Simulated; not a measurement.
# YMg: pressure against volume, part 2 of 2

Aim: scale the cell of YMg up and down at fixed shape and fractional positions, and get the equilibrium volume and bulk modulus with LAPW, PAW and all-electron datasets made for the crystal.

DFT r²SCAN; a Materials Project cell. «Crystal datasets» are all-electron PAW datasets made for this crystal. The steps go on from the part before.

### 7 Volume × 1.02, LAPW

input.yaml reads:

```yaml
crystal:
  lattice:
    - [3.8337997067, 0.0, 0.0]
    - [0.0, 3.8337997067, 0.0]
    - [0.0, 0.0, 3.8337997067]
  atoms:
    - { symbol: "Y", position: [0.0, 0.0, 0.0] }
    - { symbol: Mg, position: [0.5, 0.5, 0.5] }
kpoints:
  mp_grid: { grid: [9, 9, 9] }
scf:
  occupations: { method: fermi_dirac, width: 0.08 }
hamiltonian:
  xc: r2scan
  pseudopotentials: { kind: all_electron, lapw: { basis_error: 0.00025 } }
output:
  forces: true
  stress: true
  eigenvalues: true
```

The run is started by

```console
> dft run input.yaml --threads 1 --pin off --max-ram 2048MiB --backend cpu --events-out ev --progress --plain --runs-dir out
```

Standard output, shortened:

```text
LAPW: plane waves up to 6.307 Å⁻¹, error target 2.5e-4 eV per atom; small_component_spin mean_spin; Mg in spheres of 1.512 Å, 10 of its electrons in bands, Dirac shells []; Y in spheres of 1.808 Å, 21 of its electrons in bands, Dirac shells []
[...]
Pseudopotentials: kind: all_electron
Pseudopotential: Y, LAPW, valence charge 21, Koelling and Harmon's equation, gaussian nucleus
Pseudopotential: Mg, LAPW, valence charge 10, Koelling and Harmon's equation, gaussian nucleus
Functional definition: r2SCAN
[...]
Crystal: 2 atoms, lattice volume = 56.349 Å³
Basis set: ecut = 151.53707160561467 eV, 251 PW (Γ), exchange–correlation at level 3
Bands: 20, of which v1, the nominal top of the filled ones, is band 16 counted from 1 (15 counted from 0)
Symmetry: 48 space group operations
Space group: Pm-3m (ITA 221), of the structure as read, at distance tolerance 3.8e-5 Å
k-points: 35 of 729
[...]
the basis was enlarged: its passes take 2.4 MiB over the memory plan, 1 of 1 planned eigensolver slots
[...]
SCF iter   9: F=-97588.526307 eV  HF=-97588.526307 eV  |F-HF|=3.80e-8  |Δ(HF+E_count)|=   1.62e-8  Δρ=5.60e-6  dr2=2.76e-8  dr2_τ=4.49e-8  ethr=8.83e-10  ⟨swp⟩=2.0  Hψ=2037  notcnv=0
[...]
SCF converged after 9 iterations
Free energy (F): -97588.526307 eV
[...]
E sigma→0 (E₀):  -97588.503039 eV
Entropy (-TS):   -0.046537 eV (-23.269 meV/atom)
Fermi energy:    8.352098 eV
[...]
--- Forces (eV/Å), atoms counted from 1 ---
  atom   1  Y     -0.00000000     0.00000000     0.00000000
  atom   2  Mg     0.00000000    -0.00000000     0.00000000
[...]
--- Stress (GPa, compression-positive) ---
       -0.640378       0.000000       0.000000
        0.000000      -0.640378       0.000000
        0.000000       0.000000      -0.640378
  P = ⅓ Tr σ = -0.6404 GPa (-6.404 kbar)
--- Band table (eV; the first three rows and the last of 35) ---
[... band rows left out ...]
[...]
```

Run time: 8.6 s. Hardware: 1 thread of Arm Neoverse V2, shared host.

In short: pressure -0.64 GPa; no gap.

### 8 Volume × 1.02, PAW

Changes to input.yaml since step 7:

```diff
@@ -14,3 +14,3 @@
   xc: r2scan
-  pseudopotentials: { kind: all_electron, lapw: { basis_error: 0.00025 } }
+  pseudopotentials: { kind: paw }
 output:
@@ -19 +19,2 @@
   eigenvalues: true
+  efg: { contact_densities: true }
```

The run is started by

```console
> dft run input.yaml --threads 1 --pin off --max-ram 2048MiB --backend cpu --events-out ev --progress --plain --runs-dir out
```

Standard output, shortened:

```text
Y: output.efg is read without spin–orbit coupling, which moves field gradients at and beside such atoms by some per cent and up to a factor of two; PAW files take it under magnetization.noncollinear and magnetization.spin_orbit
[...]
[... 4 set-up lines as earlier in the session ...]
[...]
Crystal: 2 atoms, lattice volume = 56.349 Å³
Basis set: ecut = 500 eV, 1365 PW (Γ), exchange–correlation on 120×120×120 points (64 copies of the dense FFT grid, shifted against one another)
Bands: 15, of which v1, the nominal top of the filled ones, is band 11 counted from 1 (10 counted from 0)
[... 2 set-up lines as earlier in the session ...]
k-points: 35 of 729
[...]
--- Forces (eV/Å), atoms counted from 1 ---
  atom   1  Y     -0.00000000    -0.00000000     0.00000000
  atom   2  Mg     0.00000000     0.00000000     0.00000000
[...]
--- Stress (GPa, compression-positive) ---
       -0.640957       0.000000      -0.000000
        0.000000      -0.640957       0.000000
       -0.000000       0.000000      -0.640957
  P = ⅓ Tr σ = -0.6410 GPa (-6.410 kbar)
--- PAW observables at the nuclei: V_zz in 10²¹ V/m², potentials from the cell's mean, atoms counted from 1 ---
  atom   1  Y  V_zz =    +0.000000   η = 0.0000   by run symmetry: forbidden
            electrostatic potential = -5710.996672 V   contact ρ = 443567.019587 e/Å³
  atom   2  Mg V_zz =    -0.000000   η = 0.0000   by run symmetry: forbidden
            electrostatic potential = -1103.275638 V   contact ρ = 7786.537898 e/Å³
--- Band table (eV; the first three rows and the last of 35) ---
  k-point 0: bands = ["-70.5677", "-36.9150", "-35.6662", "-35.6662", "-35.6662", "-16.1497", "-16.1497", "-16.1497", "1.7326", "7.4499", "7.4499", "11.3252", "11.3252", "11.3252", "12.3680"]
[...]
```

Run time: 5.6 s. Hardware: 1 thread of Arm Neoverse V2, shared host.

This run gives: pressure -0.64 GPa; no gap.

### 9 Volume × 1.04, LAPW

input.yaml reads:

```yaml
crystal:
  lattice:
    - [3.8586952076, 0.0, 0.0]
    - [0.0, 3.8586952076, 0.0]
    - [0.0, 0.0, 3.8586952076]
  atoms:
    - { symbol: "Y", position: [0.0, 0.0, 0.0] }
    - { symbol: Mg, position: [0.5, 0.5, 0.5] }
kpoints:
  mp_grid: { grid: [9, 9, 9] }
scf:
  occupations: { method: fermi_dirac, width: 0.08 }
hamiltonian:
  xc: r2scan
  pseudopotentials: { kind: all_electron, lapw: { basis_error: 0.00025 } }
output:
  forces: true
  stress: true
  eigenvalues: true
```

The run is started by

```console
> dft run input.yaml --threads 1 --pin off --max-ram 2048MiB --backend cpu --events-out ev --progress --plain --runs-dir out
```

Standard output, shortened:

```text
LAPW: plane waves up to 6.259 Å⁻¹, error target 2.5e-4 eV per atom; small_component_spin mean_spin; Mg in spheres of 1.520 Å, 10 of its electrons in bands, Dirac shells []; Y in spheres of 1.822 Å, 21 of its electrons in bands, Dirac shells []
[...]
[... 4 set-up lines as earlier in the session ...]
[...]
Crystal: 2 atoms, lattice volume = 57.454 Å³
Basis set: ecut = 149.27322942434182 eV, 251 PW (Γ), exchange–correlation at level 3
Bands: 20, of which v1, the nominal top of the filled ones, is band 16 counted from 1 (15 counted from 0)
[... 1 set-up line as earlier in the session ...]
Space group: Pm-3m (ITA 221), of the structure as read, at distance tolerance 3.9e-5 Å
k-points: 35 of 729
[...]
the basis was enlarged: its passes take 2.2 MiB over the memory plan, 1 of 1 planned eigensolver slots
[...]
SCF iter   9: F=-97588.519151 eV  HF=-97588.519151 eV  |F-HF|=3.74e-8  |Δ(HF+E_count)|=   2.19e-8  Δρ=5.88e-6  dr2=3.13e-8  dr2_τ=4.37e-8  ethr=9.40e-10  ⟨swp⟩=2.0  Hψ=2044  notcnv=0
[...]
SCF converged after 9 iterations
Free energy (F): -97588.519151 eV
[...]
E sigma→0 (E₀):  -97588.495870 eV
Entropy (-TS):   -0.046563 eV (-23.281 meV/atom)
Fermi energy:    8.156305 eV
[...]
--- Forces (eV/Å), atoms counted from 1 ---
  atom   1  Y     -0.00000000    -0.00000000    -0.00000000
  atom   2  Mg     0.00000000    -0.00000000    -0.00000000
[...]
--- Stress (GPa, compression-positive) ---
       -1.422390       0.000000       0.000000
        0.000000      -1.422390       0.000000
        0.000000       0.000000      -1.422390
  P = ⅓ Tr σ = -1.4224 GPa (-14.224 kbar)
--- Band table (eV; the first three rows and the last of 35) ---
[... band rows left out ...]
[...]
```

Run time: 8.8 s. Hardware: 1 thread of Arm Neoverse V2, shared host.

Result: pressure -1.42 GPa; no gap.

### 10 Volume × 1.04, PAW

Changes to input.yaml since step 9:

```diff
@@ -14,3 +14,3 @@
   xc: r2scan
-  pseudopotentials: { kind: all_electron, lapw: { basis_error: 0.00025 } }
+  pseudopotentials: { kind: paw }
 output:
@@ -19 +19,2 @@
   eigenvalues: true
+  efg: { contact_densities: true }
```

The run is started by

```console
> dft run input.yaml --threads 1 --pin off --max-ram 2048MiB --backend cpu --events-out ev --progress --plain --runs-dir out
```

Standard output, shortened:

```text
Y: output.efg is read without spin–orbit coupling, which moves field gradients at and beside such atoms by some per cent and up to a factor of two; PAW files take it under magnetization.noncollinear and magnetization.spin_orbit
[...]
[... 4 set-up lines as earlier in the session ...]
[...]
Crystal: 2 atoms, lattice volume = 57.454 Å³
Basis set: ecut = 500 eV, 1419 PW (Γ), exchange–correlation on 120×120×120 points (64 copies of the dense FFT grid, shifted against one another)
Bands: 15, of which v1, the nominal top of the filled ones, is band 11 counted from 1 (10 counted from 0)
[... 2 set-up lines as earlier in the session ...]
k-points: 35 of 729
[...]
--- Forces (eV/Å), atoms counted from 1 ---
  atom   1  Y     -0.00000000     0.00000000     0.00000000
  atom   2  Mg     0.00000000     0.00000000    -0.00000000
[...]
--- Stress (GPa, compression-positive) ---
       -1.421994       0.000000       0.000000
        0.000000      -1.421994       0.000000
        0.000000       0.000000      -1.421994
  P = ⅓ Tr σ = -1.4220 GPa (-14.220 kbar)
--- PAW observables at the nuclei: V_zz in 10²¹ V/m², potentials from the cell's mean, atoms counted from 1 ---
  atom   1  Y  V_zz =    +0.000000   η = 0.0000   by run symmetry: forbidden
            electrostatic potential = -5710.714546 V   contact ρ = 443566.777401 e/Å³
  atom   2  Mg V_zz =    +0.000000   η = 0.0000   by run symmetry: forbidden
            electrostatic potential = -1103.022151 V   contact ρ = 7786.449620 e/Å³
--- Band table (eV; the first three rows and the last of 35) ---
  k-point 0: bands = ["-70.7916", "-37.1649", "-35.8896", "-35.8896", "-35.8896", "-16.3980", "-16.3980", "-16.3980", "1.5980", "7.2858", "7.2858", "11.0684", "11.0684", "11.0684", "12.0997"]
[...]
```

It took 5.8 s on 1 thread of Arm Neoverse V2, shared host.

This run gives: pressure -1.42 GPa; no gap.

### 11 Volume × 1.04, crystal datasets

Changes to input.yaml since step 10:

```diff
@@ -14,3 +14,3 @@
   xc: r2scan
-  pseudopotentials: { kind: paw }
+  pseudopotentials: { kind: all_electron, datasets: crystal }
 output:
```

The run is started by

```console
> dft run input.yaml --threads 1 --pin off --max-ram 2048MiB --backend cpu --events-out ev --progress --plain --runs-dir out
```

Standard output, shortened:

```text
[...]
band count auto-derived: 16 (N_el = 21.0; filled up to band 11; 15 by the electrons, moments and atoms)
Y: output.efg is read without spin–orbit coupling, which moves field gradients at and beside such atoms by some per cent and up to a factor of two; PAW files take it under magnetization.noncollinear and magnetization.spin_orbit
[...]
[... 4 set-up lines as earlier in the session ...]
[...]
Crystal: 2 atoms, lattice volume = 57.454 Å³
Basis set: ecut = 200 eV, 365 PW (Γ), exchange–correlation on 72×72×72 points (27 copies of the dense FFT grid, shifted against one another)
[...]
--- Forces (eV/Å), atoms counted from 1 ---
  atom   1  Y     -0.00000000     0.00000000    -0.00000000
  atom   2  Mg    -0.00000000     0.00000000    -0.00000000
[...]
--- Stress (GPa, compression-positive) ---
       -1.416533       0.000000       0.000000
        0.000000      -1.416533       0.000000
        0.000000       0.000000      -1.416533
  P = ⅓ Tr σ = -1.4165 GPa (-14.165 kbar)
--- PAW observables at the nuclei: V_zz in 10²¹ V/m², potentials from the cell's mean, atoms counted from 1 ---
  atom   1  Y  V_zz =    -0.000000   η = 0.0000   by run symmetry: forbidden
            electrostatic potential = -5711.363875 V   contact ρ = 443280.249449 e/Å³
  atom   2  Mg V_zz =    +0.000000   η = 0.0000   by run symmetry: forbidden
            electrostatic potential = -1102.532492 V   contact ρ = 7789.016003 e/Å³
--- Band table (eV; the first three rows and the last of 35) ---
  k-point 0: bands = ["-70.1839", "-36.4399", "-35.2926", "-35.2926", "-35.2926", "-15.6711", "-15.6711", "-15.6711", "2.3275", "8.0159", "8.0159", "11.7965", "11.7965", "11.7965"]
[...]
```

Run time: 11 s. Hardware: 1 thread of Arm Neoverse V2, shared host.

In short: pressure -1.42 GPa; no gap.

### 12 All volumes together

The rows at scale 1 come from earlier runs of the unscaled cell with the same settings.

| method | volume (Å³/atom) | F above the lowest (meV/atom) | pressure (GPa) |
| --- | --- | --- | --- |
| LAPW | 26.517 | 7.9 | 2.15 |
| LAPW | 27.070 | 2.3 | 1.14 |
| LAPW | 27.622 | 0.0 | 0.21 |
| LAPW | 28.175 | 0.8 | -0.64 |
| LAPW | 28.727 | 4.4 | -1.42 |
| PAW | 26.517 | 7.9 | 2.15 |
| PAW | 27.070 | 2.3 | 1.14 |
| PAW | 27.622 | 0.0 | 0.21 |
| PAW | 28.175 | 0.8 | -0.64 |
| PAW | 28.727 | 4.3 | -1.42 |
| crystal datasets | 26.517 | – | 2.16 |
| crystal datasets | 27.622 | – | 0.22 |
| crystal datasets | 28.727 | – | -1.42 |

### 13 Results

What follows sums up all 2 parts.

```
                      quantity           value
     equilibrium volume (LAPW)  27.755 Å³/atom
           bulk modulus (LAPW)          44 GPa
its pressure derivative (LAPW)             3.3
      equilibrium volume (PAW)  27.754 Å³/atom
            bulk modulus (PAW)          44 GPa
 its pressure derivative (PAW)             3.3
```

A third-order Birch-Murnaghan fit to the LAPW pressures puts zero pressure at 27.75 Å³/atom, +0.5 % from the given cell, with a bulk modulus of 44 GPa. PAW's volume lies less than 0.01 % and its modulus less than 0.1 % from LAPW's. No thermal or zero-point expansion is included.
